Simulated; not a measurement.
Na₂SO₄: a ladder of calculations

Cell of run 1: a structure deposited in the COD, atoms as given.

Space group Cmcm (No. 63); a = 5.5900, b = 8.9300, c = 6.9800 Å.

```
site  Wyckoff  site symmetry       x       y       z
 Na1       4c            m2m  0.5000  0.6850  0.2500
 Na3       4b          2/m..  0.5000  0.0000  0.0000
   S       4c            m2m  0.5000  0.3470  0.2500
  O7       8g            ..m  0.7800  0.9470  0.2500
 O11       8f            m..  0.5000  0.2500  0.0720
```

One atom of each set is listed; the run and its k-mesh use a cell of 14 atoms with edges of 5.27, 5.27, 6.98 Å.

Relaxed positions (PBE, cell held):

Na1 (0.5000, 0.6885, 0.2500)
Na3 (0.5000, 0.0000, 0.0000)
S (0.5000, 0.3505, 0.2500)
O7 (0.7820, 0.9493, 0.2500)
O11 (0.5000, 0.2544, 0.0764)

All runs are DFT with the program (plane waves and PAW, scalar-relativistic unless spin–orbit coupling is named, Γ-centred meshes, Fermi–Dirac smearing where given) in this cell.

Run 1: PBE, atoms as given; 420 eV, 5×5×4 k-points, smearing 0.02 eV.
Run 2: PBE, atoms relaxed; 420 eV, 5×5×4 k-points, smearing 0.02 eV.
Run 3: r2SCAN, at the relaxed atoms; 500 eV, 5×5×4 k-points, smearing 0.02 eV.

| run | Na3 V_zz (η) | S V_zz (η) | O7 V_zz (η) | O11 V_zz (η) |
| --- | --- | --- | --- | --- |
| 1 | -0.58 (0.07) | -0.24 (0.73) | 14.17 (0.08) | 14.54 (0.05) |
| 2 | -0.29 (0.02) | -0.50 (0.31) | 13.52 (0.08) | 13.44 (0.03) |
| 3 | ? | ? | ? | ? |

V_zz in 10²¹ V/m²; 4 of the 5 sets of like atoms are followed.

(1) Estimate the row of run 3.

## Answers

(1) Na3: -0.31 (0.04); S: -0.52 (0.48); O7: 13.97 (0.08); O11: 13.88 (0.03). It lies nearest to run 2, from whose tensors on these sites it differs by 0.45 at most (largest principal value of the difference, on O7). Taken one at a time, the positions of the atoms (as given or relaxed) move the tensors on these sites by up to 1.25 (largest principal value of the change, on O11), the functional (r2SCAN with its higher cutoff) by 0.45 (O7). On S V_xx and V_yy change places between runs (or their axes turn by over 50°), so η hides a larger change.

In runs 1, 3 the atoms aren't at the calculated equilibrium (largest force 1.5, 0.67 eV/Å).

Run times: 3 timed runs behind this (inputs of 14 atoms) took 30 to 67 s of wall time each, on one thread of Arm Neoverse V1. Launch command: `dft run input.yaml --threads 1 --pin off --max-ram 2560MiB --backend cpu --events-out ev --progress --plain --runs-dir out`. The hosts were shared, and the program was a development build.
